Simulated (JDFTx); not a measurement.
**TiSi under changes of volume**

One of the cells (14.684 Å³/atom); the others are scaled copies at fixed shape and fractional positions:

```xyz
2
Lattice="3.7989 0.0000 0.0000 0.0000 1.8067 2.1395 0.0000 -1.8067 2.1395" Properties=species:S:1:pos:R:3 pbc="T T T"
Ti    0.0000    0.0000    0.1919
Si    1.8995    0.0000    2.3819
```

The cell comes from a database or a generator and needn't be the stable form of this composition.

* Program: JDFTx 1.7.0 (patched build)
* Functional: PBEsol
* Potentials or basis: PseudoDojo-SR-PBEsol-0.4.1-standard with smoothed tails
* Cutoff: 1143 eV
* Density cutoff: 9143 eV
* k mesh: 7 × 10 × 10
* Occupations: fermi-dirac, width 0.05 eV
* Spin: no spin polarisation

```csv
volume (Å³/atom),energy over the lowest point (meV/atom),pressure (GPa),largest force (eV/Å)
13.803,?,?,?
14.097,0.00,1.2,0.055
14.391,0.56,-1.8,0.048
14.684,6.39,-4.5,0.042
14.978,16.95,-7.0,0.036
15.272,31.79,-9.2,0.030
15.566,50.48,-11.1,0.024
```

Task: What does the run at 13.803 Å³/atom give?

Result: Energy over the lowest point 5.23 meV/atom; pressure 4.5 GPa; largest force 0.061 eV/Å.

Worked out: A Birch-Murnaghan fit of order 3 (a polynomial in V^(-2/3)) to the other rows has its minimum at 14.21 Å³/atom with B0 = V·E''(V) = 148 GPa and B' = 4.1 at fixed shape and positions, which overstates the stiffness. It gives 5.29 meV/atom at 13.803 Å³/atom, against the run's 5.23, and -dE/dV = 4.6 GPa, against 4.5.

Energies are extrapolated to zero smearing.

Time and hardware: 7 timed runs behind this (PBEsol equation of state; inputs of 2 atoms) took 1.7 to 1.9 min of wall time each (median 1.8 min), on one thread of Intel Xeon 6975P-C (Granite Rapids). Launch command: `jdftx -c 1 -i TiSi.in -o TiSi.out`. The hosts were shared with other jobs.
